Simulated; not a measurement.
Gd₂CCl

Method: PBE, scalar-relativistic; collinear spin; PAW, 420 eV, Γ-centred 10×10×10 mesh, 0.05 eV Gaussian smearing; PAW files: the program's generated set soft_2.

```yaml
crystal:
  lattice:
    - [1.84842, 1.06719, 6.87606]
    - [-1.84842, 1.06719, 6.87606]
    - [0.00000, -2.13438, 6.87606]
  atoms:
    - { symbol: C, position: [0.50000, 0.50000, 0.50000] }
    - { symbol: Cl, position: [0.00000, 0.00000, 0.00000] }
    - { symbol: Gd, position: [0.77012, 0.77012, 0.77012] }
    - { symbol: Gd, position: [0.22988, 0.22988, 0.22988] }
```

The chain of runs began from a structure of the Materials Project database, expanded in volume; all values here are this work's own. Such entries can be computed or ordered models and not known phases.

Magnetic state: ferromagnetic, site spin moments C -0.11; Gd 6.91 μB.

The geometry was relaxed with PBE and stays fixed; the gap of the first row includes a band path, the others are on their meshes. A negative pressure means that the level wants a smaller cell.

```json
{"level": "PBE", "k-mesh": "10×10×10", "gap (eV)": "metal", "P (GPa)": "0.0", "largest spin moment (μB)": "6.91", "f electrons (Löwdin)": "7.11"}
```

Problem. And under LDA (10×10×10): gap, the largest spin moment, pressure?

Solution. Gap zero (metallic), pressure -6.5 GPa, largest spin moment 6.86 μB.

Problem. What do the gap, the largest spin moment and the pressure become under PBEsol (10×10×10)?

Solution. Gap zero (metallic), pressure -3.8 GPa, largest spin moment 6.90 μB.

**Why the levels differ.**

The pressures rise from LDA over PBEsol to PBE. The gradient terms favour an uneven density and so weaken the binding; PBEsol's are smaller than PBE's, and LDA has none.

No row holds spin–orbit coupling, which matters for elements this heavy.

Without a U the 4f levels of Gd lie too near the Fermi level, so their share of the states there, and what hangs on it, is overstated. The run wasn't fully tested for a lower electronic state.

Pressures are a third of the stress tensor's trace.

Run times: 3 of the runs behind this (inputs of 4 atoms) took 26 s to 1.7 min of wall time each, on 2 threads of Arm Neoverse V2. Among them: PBEsol single point, 26 s; LDA single point, 31 s. Launch command: `dft run input.yaml --threads 2 --pin off --max-ram 2662MiB --backend cpu --events-out ev --progress --plain --runs-dir out`. This isn't a like-for-like benchmark. The hosts were shared, so the times are rough. The program was a development build.
